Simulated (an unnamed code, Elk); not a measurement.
Do two all-electron codes agree on LiHg?

```yaml
crystal:
  lattice:
    - [3.28700, 0.00000, 0.00000]
    - [0.00000, 3.28700, 0.00000]
    - [0.00000, 0.00000, 3.28700]
  atoms:
    - { symbol: Li, position: [0.00000, 0.00000, 0.00000] }
    - { symbol: Hg, position: [0.50000, 0.50000, 0.50000] }
```

Atoms are numbered in the order listed.

The cell is COD entry 9008816, as deposited and not checked against the literature; nothing was relaxed.

No spin–orbit coupling, which matters for the heavy atoms here.

Levels of theory: DFT, PBE, all-electron LAPW, scalar-relativistic (unnamed code); DFT, PBE, all-electron APW+lo, Dirac cores, scalar-relativistic bands (Elk 11.2.3 with local patches).

For LAPW: a Γ-centred 12×12×12 k mesh, Fermi–Dirac smearing of 0.05 eV, basis error target 0.25 meV/atom, no spin polarisation. Elk uses a Γ-centred 10×10×10 k mesh, Fermi–Dirac smearing of 0.0816 eV, R·Kmax = 8 on the mean sphere radius, lmax = 10.

Levels are in eV from the Fermi level of each run, named by the unnamed code's filling and matched by band index.

```
                                         quantity  unnamed    Elk  difference
third level below zero at M (0.500, 0.500, 0.000)  -1.829  -1.818      +0.011
  highest filled level at M (0.500, 0.500, 0.000)  -1.088  -1.068      +0.020
    lowest empty level at M (0.500, 0.500, 0.000)   5.331   5.356      +0.025
third level below zero at R (0.500, 0.500, 0.500)  -7.861  -7.844      +0.017
  highest filled level at R (0.500, 0.500, 0.500)  -6.315  -6.297      +0.018
    lowest empty level at R (0.500, 0.500, 0.500)   1.077   1.087      +0.010
     third empty level at R (0.500, 0.500, 0.500)   2.401   2.421      +0.020
third level below zero at Γ (0.000, 0.000, 0.000)  -6.784  -6.766      +0.018
    lowest empty level at Γ (0.000, 0.000, 0.000)   5.125   5.168      +0.043
```

**Question.** How closely do the listed levels (all under 8 eV) agree, and where least?

**Answer.** On average within 20 meV; the largest difference is 43 meV, for the lowest empty level at Γ (0.000, 0.000, 0.000). Mesh, smearing or basis can differ between the runs, so the differences give a measure of numerical error and don't rank the programs.

Wall time of the runs with 2 atoms in the input: unnamed code, 14 s on one thread of AMD EPYC 9R14 (Zen 4). The hosts were shared with other jobs. The unnamed code was a development build.
